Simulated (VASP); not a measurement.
# ZrSe2 in VASP: notebook, part 2 of 2

VASP 6.6.1. The steps go on from the part before.

### Step 3. Single point, PBE

INCAR reads:

```
PREC     = Accurate       # precision mode
ENCUT    = 650            # plane-wave cutoff, eV
EDIFF    = 1E-7           # SCF threshold, eV
ISMEAR   = 0              # smearing method
SIGMA    = 0.05           # smearing width, eV
LREAL    = False          # projectors in reciprocal space
LASPH    = True           # aspherical terms in the spheres
NELM     = 120            # most SCF steps
ALGO     = Normal         # electronic algorithm
ISIF     = 2              # what is computed and relaxed
LWAVE    = False          # write WAVECAR
LCHARG   = False          # write CHGCAR
LDIPOL   = True         
IDIPOL   = 3            
DIPOL    = 0.5 0.5 0.500
GGA      = PE             # functional
NBANDS   = 23             # bands
LVHAR    = True         
LVACPOTAV= True
```

KPOINTS reads:

```
regular mesh
0
Gamma
  9 9 1
```

POSCAR reads:

```
ZrSe2
1.0
    3.7980000000      0.0000000000      0.0000000000
   -1.8990000000      3.2891644800      0.0000000000
    0.0000000000      0.0000000000     25.0960000000
Se Zr
2 1
Direct
    0.6666666667      0.3333333333      0.4383168632
    0.3333333333      0.6666666667      0.5616831368
    0.0000000000      0.0000000000      0.5000000000
```

Potentials or basis: VASP PAW PBE potentials, release 64 (Se, Zr_sv).

The run is started by

```bash
> cat potpaw_PBE.64/Se/POTCAR potpaw_PBE.64/Zr_sv/POTCAR > POTCAR
> mpirun -np 1 vasp_std > vasp.out
```

OUTCAR:

```text
PREC = Accurate
   ENCUT = 650
   EDIFF = 1E-7
   ISMEAR = 0
   LREAL = False
   LASPH = True
   NELM = 120
   ISIF = 2
   GGA = PE

 Found     12 irreducible k-points:

 Following reciprocal coordinates:
            Coordinates               Weight
  0.000000  0.000000  0.000000      1.000000
  0.111111 -0.000000  0.000000      6.000000
  0.222222 -0.000000  0.000000      6.000000
  0.333333  0.000000  0.000000      6.000000
  0.444444 -0.000000  0.000000      6.000000
  0.111111  0.111111  0.000000      6.000000
   k-points           NKPTS =     12   k-points in BZ     NKDIM =     12   number of bands    NBANDS=     23
   number of dos      NEDOS =    301   number of ions     NIONS =      3
   total plane-waves  NPLWV = 215040
   dimension x,y,z NGX =    32 NGY =   32 NGZ =  210
   dimension x,y,z NGXF=    64 NGYF=   64 NGZF=  420
   ions per type =               2   1
   NGX,Y,Z   is equivalent  to a cutoff of  14.01, 14.01, 13.91 a.u.
   NGXF,Y,Z  is equivalent  to a cutoff of  28.01, 28.01, 27.82 a.u.
 SYSTEM =  unknown system
   PREC   = accura    normal or accurate (medium, high low for compatibility)
   ISTART =      0    job   : 0-new  1-cont  2-samecut
   ICHARG =      2    charge: 1-file 2-atom 10-const
   ISPIN  =      1    spin polarized calculation?
   LNONCOLLINEAR =      F non collinear calculations
   LSORBIT =      F    spin-orbit coupling
   LASPH  =      T    aspherical Exc in radial PAW
[... 62 lines left out ...]
  band No.  band energies     occupation
      1     -52.6251      2.00000
      2     -30.6752      2.00000
      3     -30.5628      2.00000
      4     -30.5628      2.00000
      5     -16.1753      2.00000
      6     -15.2311      2.00000
[... 145 lines left out ...]
     22       3.9078      0.00000
     23       4.1232      0.00000

 [... further k-points ...]

------------------------ aborting loop because EDIFF is reached ----------------------------------------

 vacuum level on the upper side and lower side of the slab       (xc-potential included)        -0.122        -0.122

  FORCE on cell =-STRESS in cart. coord.  units (eV):
  Direction    XX          YY          ZZ          XY          YZ          ZX
  --------------------------------------------------------------------------------------
  -------------------------------------------------------------------------------------
  Total        0.6844201      0.6844201      1.1074473      0.0000000      0.0000000      0.0000000
  in kB        3.4977463      3.4977463      5.6596373      0.0000000      0.0000000      0.0000000
  external PRESSURE =       4.2183766 kB  Pullay stress =       0.0000000 kB

 VOLUME and BASIS-vectors are now :
 -----------------------------------------------------------------------------
  energy-cutoff  :      650.00
  volume of cell :      313.51
      direct lattice vectors                 reciprocal lattice vectors
     3.798000000  0.000000000  0.000000000     0.263296472  0.152014289  0.000000000
    -1.899000000  3.289164480  0.000000000     0.000000000  0.304028578  0.000000000
     0.000000000  0.000000000 25.096000000     0.000000000  0.000000000  0.039846988

 POSITION                                       TOTAL-FORCE (eV/Angst)
 -----------------------------------------------------------------------------------
      1.89900      1.09639     11.00000        -0.000000      0.000000     -0.359102
     -0.00000      2.19278     14.09600         0.000000      0.000000      0.359102
      0.00000      0.00000     12.54800        -0.000000      0.000000      0.000000
 -----------------------------------------------------------------------------------
    total drift:                                0.000000     -0.000000      0.000000

  FREE ENERGIE OF THE ION-ELECTRON SYSTEM (eV)
  ---------------------------------------------------
  free  energy   TOTEN  =       -19.5800137079 eV

  energy  without entropy=      -19.5800137079  energy(sigma->0) =      -19.58001371

 vacuum level on the upper side and lower side of the slab         2.414         2.414
```

stdout:

```text
POSCAR found type information on POSCAR SeZr
 POSCAR found :  2 types and       3 ions
 scaLAPACK will be used
 LDA part: xc-table for (Slater+PW92), standard interpolation
 POSCAR, INCAR and KPOINTS ok, starting setup
 FFT: planning ... GRIDC
 FFT: planning ... GRID_SOFT
 FFT: planning ... GRID
 WAVECAR not read
 entering main loop
```

These settings aren't checked as converged: the numbers below hold their error.

Results:

| Property | Result |
| --- | --- |
| Free energy | -19.5800 eV |
| Largest force | 0.359 eV/Å |
| Band gap on the k mesh | 0.61 eV, indirect (least direct gap 1.14 eV) |
| Ionisation potential of the upper face | 5.65 eV |

### Step 4. Single point, PBE

This run uses another cell than the first one, of 87.85 Å³/atom, 0.841 times its volume.

INCAR: that of step 3 with these lines changed.

```diff
@@ -1,3 +1,3 @@
 PREC     = Accurate       # precision mode
-ENCUT    = 650            # plane-wave cutoff, eV
+ENCUT    = 520            # plane-wave cutoff, eV
 EDIFF    = 1E-7           # SCF threshold, eV
```

KPOINTS is that of step 3.

POSCAR reads:

```
ZrSe2
1.0
    3.7980000000      0.0000000000      0.0000000000
   -1.8990000000      3.2891644800      0.0000000000
    0.0000000000      0.0000000000     21.0960000000
Se Zr
2 1
Direct
    0.6666666667      0.3333333333      0.4266211604
    0.3333333333      0.6666666667      0.5733788396
    0.0000000000      0.0000000000      0.5000000000
```

The run is started by

```bash
> cat potpaw_PBE.64/Se/POTCAR potpaw_PBE.64/Zr_sv/POTCAR > POTCAR
> mpirun -np 1 vasp_std > vasp.out
```

These settings aren't checked as converged: the numbers below hold their error.

Results:

| Property | Result |
| --- | --- |
| Free energy | -19.5799 eV |
| Largest force | 0.360 eV/Å |
| Band gap on the k mesh | 0.61 eV, indirect (least direct gap 1.14 eV) |
| Ionisation potential of the upper face | 5.65 eV |

### Step 5. Single point, PBE

This run uses another cell than the first one, of 62.86 Å³/atom, 0.602 times its volume.

INCAR: that of step 4 with these lines changed.

```diff
@@ -1,3 +1,3 @@
 PREC     = Accurate       # precision mode
-ENCUT    = 520            # plane-wave cutoff, eV
+ENCUT    = 400            # plane-wave cutoff, eV
 EDIFF    = 1E-7           # SCF threshold, eV
```

KPOINTS reads:

```
regular mesh
0
Gamma
  3 3 1
```

POSCAR reads:

```
ZrSe2
1.0
    3.7980000000      0.0000000000      0.0000000000
   -1.8990000000      3.2891644800      0.0000000000
    0.0000000000      0.0000000000     15.0960000000
Se Zr
2 1
Direct
    0.6666666667      0.3333333333      0.3974562798
    0.3333333333      0.6666666667      0.6025437202
    0.0000000000      0.0000000000      0.5000000000
```

The run is started by

```bash
> cat potpaw_PBE.64/Se/POTCAR potpaw_PBE.64/Zr_sv/POTCAR > POTCAR
> mpirun -np 1 vasp_std > vasp.out
```

The run converged, but some of its settings lie outside the range that counts as converged, so its numbers aren't taken as properties of the slab.

What came out:

* Free energy: -19.3336 eV
* Largest force: 0.221 eV/Å
* Band gap on the k mesh: 0.66 eV, indirect (least direct gap 1.04 eV)
* Ionisation potential of the upper face: 5.59 eV

Caveat: the k mesh is coarse (spacing up to 0.64 Å⁻¹), so the values aren't converged.
